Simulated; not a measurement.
## Calculated gradients around a point defect for CdS with Cl replacing S

Defect: Cl replacing S, cell charge +1, 48 atoms; a supercell of CdS (wurtzite type, P6_3mc) built from a COD entry, with the ions relaxed around the defect (PBE).

```xyz
48
Lattice="8.3000 0.0000 0.0000 -6.2250 10.7820 0.0000 0.0000 0.0000 13.4740" Properties=species:S:1:pos:R:3 pbc="T T T"
Cd   -0.0004    2.3980   -0.2422
Cd   -0.0005    2.3964    6.7671
Cd   -2.0921    6.0012   -0.0357
Cd   -2.0776    6.0051    6.7461
Cd   -4.1517    9.5601   -0.0333
Cd   -4.1483    9.5719    6.7400
Cd    4.1510    2.4213   -0.0422
Cd    4.1504    2.4013    6.7608
Cd    2.0921    6.0015   -0.0333
Cd    2.0772    5.9963    6.7531
Cd    0.0018    9.5570   -0.0282
Cd   -0.0018    9.5739    6.7431
Cd    2.2428    1.0966    3.4303
Cd    2.0818    1.1881   10.0942
Cd    0.0004    5.0052    3.4390
Cd   -0.0014    4.8045   10.0972
Cd   -2.0808    8.3742    3.3557
Cd   -2.0755    8.3875   10.0829
Cd    6.0576    1.0906    3.4301
Cd    6.2183    1.1882   10.0956
Cd    4.1491    4.8110    3.4215
Cd    4.1512    4.7974   10.0797
Cd    2.0811    8.3730    3.3882
Cd    2.0755    8.3877   10.0818
Cl   -0.0012    2.3999    2.5294
S    -0.0003    2.3963    9.2966
S    -2.0972    5.9780    2.5096
S    -2.0722    5.9921    9.2744
S    -4.1626    9.5711    2.5106
S    -4.1496    9.5846    9.2692
S     4.1517    2.4351    2.5086
S     4.1503    2.3937    9.2867
S     2.0968    5.9838    2.5131
S     2.0720    5.9901    9.2798
S     0.0125    9.5615    2.5156
S    -0.0004    9.5847    9.2714
S     2.0686    1.2035    5.9152
S     2.0920    1.1845   12.6521
S    -0.0010    4.7833    5.9199
S     0.0002    4.8149   12.6530
S    -2.0735    8.3906    5.8859
S    -2.0747    8.3873   12.6260
S     6.2313    1.2033    5.9144
S     6.2085    1.1815   12.6538
S     4.1506    4.7923    5.9335
S     4.1498    4.7982   12.6218
S     2.0734    8.3846    5.9088
S     2.0749    8.3856   12.6242
```

Atoms are numbered from 1 in the order listed; like atoms form one site, named after its first atom.

The defect sits at fractional position (0.1668, 0.2226, 0.1877).

All values are calculated (DFT, PBE, plane waves and PAW, scalar-relativistic, 420 eV cutoff, Γ-centred 3×2×2 k-points, Fermi–Dirac smearing 0.01 eV, cell charge +1), not measured.

C_Q = eQV_zz/h, which is 24.18 MHz for Q = 1 b and V_zz = 10²¹ V/m²; η = (V_xx − V_yy)/V_zz.

Moments used: Q(35Cl) = -81.12 mb; Q(33S) = -69.40 mb. A dash for C_Q marks nuclei without such a moment.

The last gradient column comes from a run on the pure host: its own cell of 4 atoms at the same lattice, PBE, 9×9×5 k-points, ions relaxed with PBE. Small differences can come from the two k-meshes.

Problem. List the sites by distance from the defect with their parameters.

Solution. The run is not spin-polarised.

```csv
site,atoms alike,distance (Å),to the next image (Å),V_zz (10²¹ V/m²),η,C_Q (MHz),V_zz (η) in the pure host
Cl,1,0.00,8.30,-0.46,0.71,0.893,S -0.067 (0.00)
Cd13,2,2.75,6.26,15.00,0.07,–,0.29 (0.00)
Cd15,1,2.76,8.48,15.59,0.00,–,0.29 (0.00)
Cd1,1,2.77,8.75,16.09,0.01,–,0.29 (0.00)
S40,1,4.13,9.25,1.49,0.22,-2.51,-0.067 (0.00)
S44,1,4.13,7.16,1.38,0.38,-2.32,-0.067 (0.00)
S38,1,4.13,7.16,1.39,0.40,-2.33,-0.067 (0.00)
S43,1,4.14,7.19,1.64,0.25,-2.76,-0.067 (0.00)
S39,1,4.14,9.28,1.58,0.25,-2.65,-0.067 (0.00)
S30,1,7.91,7.92,0.24,0.26,-0.406,-0.067 (0.00)
Cd18,1,8.67,8.68,0.90,0.09,–,0.29 (0.00)
```

The nearest sites are listed, then the nearest (where missing) and the farthest of each element: 11 of 47 sites, with |V_zz| up to 2.08 on the others.

Against the pure host, among the host's own atoms, the gradient tensor moves most on Cd1 at 2.77 Å, by 15.80 along its most changed direction (V_zz from 0.29 to 16.09); on Cd18, the farthest listed (8.67 Å), it moves by 0.62. On Cd13, Cd15, S40, S44 and S38 the largest value lies along another axis than in the host, so the two V_zz can't be compared directly. On S43 and S39 the defect's part outweighs the host's, and V_zz turns sign along the same axis.

The impurity has 4 Cd at 2.75–2.77 Å.

The defect repeats with the cell of 48 atoms, so it feels its images. S30 and Cd18 lie about as near to a second image as to the first, so V_zz and η there (zeros too) aren't those beside a lone defect. The shape of the repeated cell lowers the symmetry of the defect's site from 3m to 1, so η and the spread among like neighbours partly reflect the cell. A uniform background compensates the cell's charge. Without spin–orbit coupling (the program notes it for Cd) the gradients can shift by some per cent, and by up to a factor of two as the program warns.

The relaxation (4 steps) took 8.3 min of wall time (33 min of CPU time) and 8.2 GiB at its peak, on 4 threads of Arm Neoverse V2 (aarch64; 8 cores open to the job, memory cap 10.0 GiB, no GPU), a shared host with a load of 0.1 a core.
